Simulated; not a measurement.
# AlNi: phonons and Grüneisen parameters

Aim: phonons by finite displacements on a 2×2×2 mesh of wavevectors, at three volumes, and the mode Grüneisen parameters. Runs: cell and atoms relaxed (PAW); reference run (PAW); volume scaled by 0.985 (PAW); volume scaled by 1.015 (PAW); mode Grüneisen parameters (PAW).

Method: DFT r²SCAN, frozen-core PAW, scalar-relativistic unless said.

**Experimental background.**

The values below are compiled ones for bulk nickel aluminide in the ordered CsCl-type (B2) structure, space group Pm-3m. This phase exists over a range of several atomic per cent about the equiatomic composition, and its cell size and density vary with the nickel content, so the figures are not fine tests of a calculation on stoichiometric NiAl.

Measurements of the cubic cell give a = 2.881 Å [5] and, to fewer figures, 2.88 Å [6]. A third value, 2.865 Å [4], is old and clearly too small for stoichiometric NiAl; 2.881 Å also lies slightly below the modern stoichiometric value.

Density determinations give 5.85 g/cm³ [3], 5.86 g/cm³ [7] and 5.9 g/cm³ [8]. An ideal stoichiometric crystal with the usual cell would have a density of about 5.9 g/cm³.

Elastic measurements give a Young's modulus of 184 GPa at room temperature [2], and the same figure is listed for 20 °C [3]; the two entries may go back to one measurement. An elastic modulus of 293 GPa [1] is unusual, being about half as large again as the accepted polycrystalline value of roughly 190 GPa. Single crystals of NiAl are strongly anisotropic, so a calculated modulus should be averaged over orientations before it is compared with 184 GPa. Thermal softening places the room-temperature modulus somewhat below that of the static lattice.

Sources

[1] a printed reference work, on brazing of ceramics and intermetallic compounds
[2] a printed reference work, on mechanical alloying synthesis of intermetallic compounds
[3] a printed reference work, on stiffness and oxidation resistance of intermetallic compounds
[4] a printed reference work, on lattice parameters of common binary compounds
[5] a printed reference work, on crystal structures of wurtzite, nickel arsenide, caesium chloride compounds
[6] a printed reference work, on crystal lattice parameters listed by structure type
[7] a printed reference work, on refractory metal alloys and structural intermetallic compounds
[8] a printed reference work, on intermetallics and metal matrix composite materials

This is context; the session makes no direct comparison.

**1. The structure to begin with**

Symmetry: Pm-3m, No. 221, cubic system. The conventional cell has a = 2.881 Å, b = 2.881 Å, c = 2.881 Å, α = 90.00°, β = 90.00°, γ = 90.00°. Al (site symmetry m-3m) is surrounded by 8 Ni at 2.50 Å. Ni (site symmetry m-3m) has 8 Al at 2.50 Å as nearest neighbours.

As a file:

```
Al Ni
1.0
     2.88100    0.00000    0.00000
     0.00000    2.88100    0.00000
     0.00000    0.00000    2.88100
Al Ni
1 1
Direct
  0.00000 0.00000 0.00000
  0.50000 0.50000 0.50000
```

Cartesian axes are those of the input's lattice vectors. The structure goes back to a database entry.

**2. Cell and atoms relaxed, PAW**

File input.yaml:

```yaml
crystal:
  lattice:
    - [2.881, 0.0, 0.0]
    - [0.0, 2.881, 0.0]
    - [0.0, 0.0, 2.881]
  atoms:
    - { symbol: Al, position: [0.0, 0.0, 0.0] }
    - { symbol: Ni, position: [0.5, 0.5, 0.5] }
kpoints:
  mp_grid: { grid: [12, 12, 12] }
scf:
  occupations: { method: fermi_dirac, width: 0.08 }
hamiltonian:
  xc: r2scan
  pseudopotentials: { kind: paw }
relax:
  f_tol: 0.002
  max_steps: 80
  cell: {}
output:
  forces: true
  stress: true
  write_density: true
  write_potential: true
  elf: true
  volumetric_format: npy
```

Launch:

```sh
$ dft run input.yaml --threads 2 --pin off --max-ram 5120MiB --backend cpu --events-out ev --progress --plain --runs-dir out
```

Log:

```text
Engine: dft
Pseudopotentials: kind: paw
Pseudopotential: Al, paw, valence charge 3, recommended cutoff 500 eV (meta_gga), Al.paw
Pseudopotential: Ni, paw, valence charge 18, recommended cutoff 500 eV (meta_gga), Ni.paw
Functional definition: r2SCAN
  parameter k0 = 0.174
  parameter k1 = 0.065
  parameter a1 = 4.9479
  exchange = r2scan_x(k0 = k0, k1 = k1, a1 = a1)
  correlation = r2scan_c
Crystal: 2 atoms, lattice volume = 23.913 Å³
Basis set: ecut = 500 eV, 619 PW (Γ), exchange–correlation on 96×96×96 points (64 copies of the dense FFT grid, shifted against one another)
Bands: 15, of which v1, the nominal top of the filled ones, is band 11 counted from 1 (10 counted from 0)
Symmetry: 48 space group operations
Space group: Pm-3m (ITA 221), of the structure as read, at distance tolerance 2.9e-5 Å
k-points: 84 of 1728
Non-local potential: Al, projectors of the file, l = 0: 2, l = 1: 2, l = 2: 1
Non-local potential: Ni, projectors of the file, l = 0: 3, l = 1: 2, l = 2: 3, l = 3: 1
PAW form: soft (Blöchl's): semilocal exchange-correlation on the pseudo side does not see the compensation charge
PAW frozen core: Al, regenerated for the run's functional (the file was generated under x = pbe(κ = 0.804, μ = 0.2195149727645171), c = pbe(β = 0.06672455060314922))
PAW frozen core: Ni, regenerated for the run's functional (the file was generated under x = pbe(κ = 0.804, μ = 0.2195149727645171), c = pbe(β = 0.06672455060314922))
PAW one-centre angular grid: Al, 302 points (default); XC on 160 Gauss nodes
PAW one-centre angular grid: Ni, 590 points (default); XC on 160 Gauss nodes
Initial density: superposition of atomic densities (neutral atoms: chi_scale 0, normalization atom), corrected by the library's trained network
Initial wavefunctions: pseudopotential atomic-orbital guess
Functional: x = r2scan, c = r2scan; τ floored in thin density (d = 2e-4 eV/Å³)
SCF iter   1: F=—  HF=-6387.004685 eV  |F-HF|=—  |Δ(HF+E_count)|=         —  Δρ=2.63e-2  dr2=1.28e-1  dr2_τ=5.71e-2  ethr=1.77e-3  ⟨swp⟩=4.8  Hψ=5836  notcnv=0
preconditioner: auto → none  [metal: Δε(μ)=0.062 eV  Ē_g=10.299 eV  σ=0.080 eV  W_gap=0.18  n_scr=6 (ndim 8)  ℏωp=27.4 eV  f_vac=0.000  D(μ)=0.81/eV (n_scr^D=6)  sad-step TF]
SCF iter   2: F=—  HF=-6387.066903 eV  |F-HF|=—  |Δ(HF+E_count)|=   6.22e-2  Δρ=1.92e-2  dr2=4.39e-2  dr2_τ=7.61e-4  ethr=6.07e-4  ⟨swp⟩=3.4  Hψ=3163  notcnv=0  defer=11
SCF iter   3: F=—  HF=-6387.056668 eV  |F-HF|=—  |Δ(HF+E_count)|=   1.02e-2  Δρ=5.52e-3  dr2=5.80e-3  dr2_τ=2.03e-5  ethr=2.09e-4  ⟨swp⟩=2.3  Hψ=2117  notcnv=0  defer=11
SCF iter   4: F=—  HF=-6387.055719 eV  |F-HF|=—  |Δ(HF+E_count)|=   9.50e-4  Δρ=1.21e-3  dr2=1.53e-4  dr2_τ=4.22e-6  ethr=2.76e-5  ⟨swp⟩=1.2  Hψ=1329  notcnv=0  defer=11
SCF iter   5: F=—  HF=-6387.055763 eV  |F-HF|=—  |Δ(HF+E_count)|=   4.43e-5  Δρ=1.11e-3  dr2=1.91e-4  dr2_τ=9.36e-7  ethr=7.29e-7  ⟨swp⟩=2.0  Hψ=1870  notcnv=0  defer=11
SCF iter   6: F=—  HF=-6387.055753 eV  |F-HF|=—  |Δ(HF+E_count)|=   1.03e-5  Δρ=2.95e-4  dr2=1.11e-5  dr2_τ=6.64e-8  ethr=7.29e-7  ⟨swp⟩=2.0  Hψ=1608  notcnv=0  defer=11
SCF iter   7: F=—  HF=-6387.055746 eV  |F-HF|=—  |Δ(HF+E_count)|=   6.98e-6  Δρ=8.48e-5  dr2=8.65e-7  dr2_τ=1.33e-8  ethr=5.29e-8  ⟨swp⟩=1.4  Hψ=1388  notcnv=0  defer=11
SCF iter   8: F=-6387.055746 eV  HF=-6387.055746 eV  |F-HF|=1.57e-8  |Δ(HF+E_count)|=   4.04e-9  Δρ=1.50e-5  dr2=2.83e-8  dr2_τ=5.79e-10  ethr=4.76e-10  ⟨swp⟩=6.7  Hψ=7440  notcnv=0
SCF 1 converged in 8 iterations: F = -6387.055746 eV  dr2 = 2.83e-8
relax step   1: F+E_penalty+E_count = -6387.05574588 eV  Δ(F+E_penalty+E_count) = +0.000e0 eV  max|allowed force component| = 1.019e-28 eV/Å  Δτ_max = 0.0000 Å  P = -3.082 GPa  Ω = 23.913 Å³  (8 SCF iters, dr2 threshold 1.00e-7 eV, accepted)
Crystal: 2 atoms, lattice volume = 23.643 Å³
Initial density: handed on by an earlier stage of this run
Initial wavefunctions: those handed on with the density
iter 1 solved again at ethr=1.41e-6 eV; its pass at ethr=3.10e-3 eV (dr2=2.97e-4 eV) is discarded
SCF iter   1: F=—  HF=-6387.057849 eV  |F-HF|=—  |Δ(HF+E_count)|=         —  Δρ=1.61e-3  dr2=3.29e-4  dr2_τ=1.23e-3  ethr=1.41e-6  ⟨swp⟩=2.0  Hψ=7679  notcnv=0
preconditioner: auto → none  [metal: Δε(μ)=0.071 eV  Ē_g=10.277 eV  σ=0.080 eV  W_gap=0.22  n_scr=6 (ndim 8)  ℏωp=27.5 eV  f_vac=0.000  D(μ)=0.87/eV (n_scr^D=6)]
SCF iter   2: F=—  HF=-6387.059755 eV  |F-HF|=—  |Δ(HF+E_count)|=   1.91e-3  Δρ=3.36e-3  dr2=1.72e-3  dr2_τ=3.70e-6  ethr=1.41e-6  ⟨swp⟩=2.0  Hψ=2149  notcnv=0  recentre
SCF iter   3: F=—  HF=-6387.059512 eV  |F-HF|=—  |Δ(HF+E_count)|=   2.43e-4  Δρ=3.98e-4  dr2=2.52e-5  dr2_τ=1.26e-6  ethr=1.41e-6  ⟨swp⟩=2.9  Hψ=2161  notcnv=0
SCF iter   4: F=—  HF=-6387.059513 eV  |F-HF|=—  |Δ(HF+E_count)|=   6.22e-7  Δρ=3.02e-4  dr2=1.29e-5  dr2_τ=1.55e-7  ethr=1.20e-7  ⟨swp⟩=1.0  Hψ=1260  notcnv=0
SCF iter   5: F=—  HF=-6387.059510 eV  |F-HF|=—  |Δ(HF+E_count)|=   2.36e-6  Δρ=5.18e-5  dr2=2.95e-7  dr2_τ=2.15e-9  ethr=6.14e-8  ⟨swp⟩=1.8  Hψ=1694  notcnv=0
SCF iter   6: F=-6387.059510 eV  HF=-6387.059510 eV  |F-HF|=1.66e-8  |Δ(HF+E_count)|=   1.48e-8  Δρ=2.11e-5  dr2=4.91e-8  dr2_τ=3.12e-10  ethr=9.52e-10  ⟨swp⟩=7.7  Hψ=7186  notcnv=0
SCF 2 converged in 6 iterations: F = -6387.059510 eV  dr2 = 4.91e-8
relax step   2: F+E_penalty+E_count = -6387.05951022 eV  Δ(F+E_penalty+E_count) = -3.764e-3 eV  max|allowed force component| = 2.038e-30 eV/Å  Δτ_max = 0.0000 Å  P = -1.181 GPa  Ω = 23.643 Å³  energy of the carried Pulay correction = +1.533e-4 eV  (6 SCF iters, dr2 threshold 2.00e-7 eV, accepted)
Crystal: 2 atoms, lattice volume = 23.478 Å³
iter 1 solved again at ethr=5.78e-7 eV; its pass at ethr=3.10e-3 eV (dr2=1.21e-4 eV) is discarded
SCF iter   1: F=—  HF=-6387.059572 eV  |F-HF|=—  |Δ(HF+E_count)|=         —  Δρ=1.04e-3  dr2=1.36e-4  dr2_τ=4.67e-4  ethr=5.78e-7  ⟨swp⟩=2.0  Hψ=7613  notcnv=0
preconditioner: auto → none  [metal: Δε(μ)=0.073 eV  Ē_g=10.335 eV  σ=0.080 eV  W_gap=0.22  n_scr=6 (ndim 8)  ℏωp=27.6 eV  f_vac=0.000  D(μ)=0.87/eV (n_scr^D=6)]
SCF iter   2: F=—  HF=-6387.060297 eV  |F-HF|=—  |Δ(HF+E_count)|=   7.25e-4  Δρ=2.16e-3  dr2=7.06e-4  dr2_τ=1.55e-6  ethr=5.78e-7  ⟨swp⟩=2.0  Hψ=2149  notcnv=0  recentre
SCF iter   3: F=—  HF=-6387.060200 eV  |F-HF|=—  |Δ(HF+E_count)|=   9.76e-5  Δρ=2.57e-4  dr2=1.03e-5  dr2_τ=5.16e-7  ethr=5.78e-7  ⟨swp⟩=2.9  Hψ=2161  notcnv=0
SCF iter   4: F=—  HF=-6387.060197 eV  |F-HF|=—  |Δ(HF+E_count)|=   3.03e-6  Δρ=1.96e-4  dr2=5.34e-6  dr2_τ=5.79e-8  ethr=4.91e-8  ⟨swp⟩=1.0  Hψ=1260  notcnv=0
SCF iter   5: F=-6387.060196 eV  HF=-6387.060196 eV  |F-HF|=7.27e-8  |Δ(HF+E_count)|=   9.33e-7  Δρ=3.27e-5  dr2=1.17e-7  dr2_τ=8.53e-10  ethr=9.52e-10  ⟨swp⟩=7.0  Hψ=7662  notcnv=0
SCF 3 converged in 5 iterations: F = -6387.060196 eV  dr2 = 1.17e-7
relax step   3: F+E_penalty+E_count = -6387.06019559 eV  Δ(F+E_penalty+E_count) = -6.854e-4 eV  max|allowed force component| = 6.286e-30 eV/Å  Δτ_max = 0.0000 Å  P = +0.037 GPa  Ω = 23.478 Å³  energy of the carried Pulay correction = +2.476e-4 eV  (5 SCF iters, dr2 threshold 2.00e-7 eV, accepted)
Initial wavefunctions: pseudopotential atomic-orbital guess (no wavefunctions were taken with the density)
iter 1 solved again at ethr=2.19e-9 eV; its pass at ethr=3.10e-3 eV (dr2=4.60e-7 eV) is discarded
SCF iter   1: F=—  HF=-6387.059963 eV  |F-HF|=—  |Δ(HF+E_count)|=         —  Δρ=6.85e-5  dr2=4.29e-7  dr2_τ=1.35e-7  ethr=2.19e-9  ⟨swp⟩=4.2  Hψ=10258  notcnv=0
preconditioner: auto → none  [metal: Δε(μ)=0.072 eV  Ē_g=10.333 eV  σ=0.080 eV  W_gap=0.22  n_scr=6 (ndim 8)  ℏωp=27.6 eV  f_vac=0.000  D(μ)=0.87/eV (n_scr^D=6)]
SCF iter   2: F=—  HF=-6387.059963 eV  |F-HF|=—  |Δ(HF+E_count)|=   1.64e-8  Δρ=2.62e-5  dr2=4.97e-8  dr2_τ=1.47e-8  ethr=2.04e-9  ⟨swp⟩=1.0  Hψ=1260  notcnv=0
SCF iter   3: F=—  HF=-6387.059963 eV  |F-HF|=—  |Δ(HF+E_count)|=   1.40e-7  Δρ=7.40e-5  dr2=8.36e-7  dr2_τ=2.45e-9  ethr=2.37e-10  ⟨swp⟩=2.0  Hψ=2153  notcnv=0  recentre
SCF iter   4: F=—  HF=-6387.059963 eV  |F-HF|=—  |Δ(HF+E_count)|=   1.12e-7  Δρ=3.03e-6  dr2=8.39e-10  dr2_τ=1.59e-10  ethr=2.37e-10  ⟨swp⟩=2.0  Hψ=2147  notcnv=0
SCF iter   5: F=—  HF=-6387.059963 eV  |F-HF|=—  |Δ(HF+E_count)|=  6.02e-10  Δρ=7.27e-7  dr2=2.09e-11  dr2_τ=1.62e-11  ethr=4.00e-12  ⟨swp⟩=2.2  Hψ=1915  notcnv=0
SCF iter   6: F=-6387.059963 eV  HF=-6387.059963 eV  |F-HF|=9.09e-13  |Δ(HF+E_count)|=  4.91e-11  Δρ=1.51e-7  dr2=7.31e-13  dr2_τ=3.77e-13  ethr=1.00e-12  ⟨swp⟩=5.4  Hψ=5275  notcnv=0
SCF 4 converged in 6 iterations: F = -6387.059963 eV  dr2 = 7.31e-13
relax step   4: F+E_penalty+E_count = -6387.05996256 eV  Δ(F+E_penalty+E_count) = +2.330e-4 eV  max|allowed force component| = 4.273e-30 eV/Å  Δτ_max = 0.0000 Å  P = +0.027 GPa  Ω = 23.478 Å³  stress off target by 2.74e-2 GPa  SCF on the basis re-selected at this cell (its energy is not comparable with the rows above)  (6 SCF iters)
basis re-selected at this cell: Δ(F+E_penalty+E_count) = +2.330e-4 eV, ΔP = -0.009 GPa vs the last step (what re-selecting the basis moved, of the pressure what is left beyond the Pulay correction that the steps carried, after the strain that the cell walked since its last selection, with what the two solves' SCF thresholds leave and, on support functions, any second-order correction that the steps lacked; it is no measure of the basis error at this ecutwfc). This SCF's stress stands 2.74e-2 GPa from its target on what of the cell is left free (relax.cell.stress_tol is 5.00e-2 GPa) and its largest allowed force component is 4.27e-30 eV/Å (relax.f_tol is 2.00e-3 eV/Å): within both
SCF converged after 6 iterations
Free energy (F): -6387.059963 eV
Harris-Foulkes:  -6387.059963 eV  (|F-HF|=9.09e-13)
Internal energy: -6387.041811 eV  (E = F + TS)
E sigma→0 (E₀):  -6387.050887 eV
Entropy (-TS):   -0.018151 eV (-9.076 meV/atom)
Fermi energy:    14.196318 eV
--- Per-component energies (eV) ---
  E_band       = -355.878561
  E_kinetic    = 311.644853
  E_local      = -4429.461780  (includes V_loc(G=0)·N_el)
  E_nonlocal   = 652.120009
  E_hartree    = 1910.706499
  E_xc         = -117.370972
  E_vxc        = -151.366684  (∫ρ·V_xc dr)
  E_paw        = -2120.885723  (= ΣΔE_a)
  E_vpaw       = -570.666171  (= ΣTr[D̂ρ^β])
  E_aug_tail   = 0.000235  (compensation charges beyond the density's cutoff)
  E_vtau       = 10.437996  (kinetic-family band-sum trace: ∫τ·v_τ [+ j·A + Jᵃ·Aᵃ] dr)
  E_ewald      = -2593.434755
  E_core_change = -0.360177  (= ΣΔE_core)
  E_smearing   = -0.018151  (= −TS)
  E_closure    = 0.000000  (closes the sum)
  Σ components = -6387.059963   (vs F -6387.059963, Δ=0.00e0)
--- Forces (eV/Å), atoms counted from 1 ---
  atom   1  Al    -0.00000000     0.00000000     0.00000000
  atom   2  Ni     0.00000000     0.00000000    -0.00000000
  max |Σ_I F_I| component: 8.61e-30 eV/Å
--- Stress (GPa, compression-positive) ---
        0.027394       0.000000      -0.000000
       -0.000000       0.027394       0.000000
       -0.000000       0.000000       0.027394
  P = ⅓ Tr σ = 0.0274 GPa (0.274 kbar)
--- Band table (eV; the first three rows and the last of 84) ---
  k-point 0: bands = ["-92.8357", "-51.7588", "-51.7588", "-51.7588", "2.2750", "10.7159", "10.7159", "12.5261", "12.5261", "12.5261", "20.1051", "20.1051", "20.1051", "22.6106", "22.6106"]
  k-point 1: bands = ["-92.8356", "-51.7606", "-51.7587", "-51.7587", "2.4115", "10.7019", "10.7492", "12.4673", "12.4673", "12.5323", "18.7394", "20.2839", "20.2839", "22.6191", "23.8639"]
  k-point 2: bands = ["-92.8352", "-51.7654", "-51.7583", "-51.7583", "2.8181", "10.6105", "10.8417", "12.3144", "12.3144", "12.5494", "16.7520", "20.7980", "20.7980", "22.6443", "25.4718"]
  k-point 83: bands = ["-92.8307", "-51.7804", "-51.7804", "-51.7804", "9.7603", "9.7603", "9.7603", "13.1494", "13.1494", "16.1451", "16.1451", "16.1451", "18.7751", "18.8891", "18.8891"]
--- Relaxed structure (3 steps of the walk, 3 accepted, 1 SCFs on fresh bases) ---
  F+E_penalty+E_count = -6387.05996256 eV   max|allowed force component| = 4.273e-30 eV/Å   (the final SCF, on the basis selected at the relaxed cell)
  cell:  # Å, volume = 23.4778 Å³
    - [2.863425424471822, 5.777789833161707e-34, -1.2839532962581572e-34]
    - [5.135813185032629e-34, 2.863425424471822, 0.0]
    - [-6.419766481290786e-35, 1.6049416203226965e-35, 2.863425424471822]
  atoms:
    - { symbol: Al, position: [-2.395435254211409e-34, 9.191786440582917e-35, 2.228311864382141e-35] }
    - { symbol: Ni, position: [0.5, 0.5, 0.5] }
```

Wall time 13 s (2 threads of Arm Neoverse V1, shared host); peak memory 0.4 GiB.

Step by step:

```csv
step,energy from step 1 (eV/cell),largest force component (eV/Å),pressure (GPa),volume (Å³)
1,0.0000,0.0000,-3.08,23.91
2,-0.0038,0.0000,-1.18,23.64
3,-0.0045,0.0000,0.04,23.48
4,-0.0042,0.0000,0.03,23.48
```

Step 1 is the start. Step 4 repeats the geometry before on a plane-wave basis chosen anew for that cell, so the energy can jump there without any move; the table keeps such jumps.

| input's cell | before | after | change |
| --- | --- | --- | --- |
| a (Å) | 2.881 | 2.863 | -0.6 % |
| b (Å) | 2.881 | 2.863 | -0.6 % |
| c (Å) | 2.881 | 2.863 | -0.6 % |
| volume (Å³/atom) | 11.96 | 11.74 | -1.8 % |

[end of part 1 of 2]
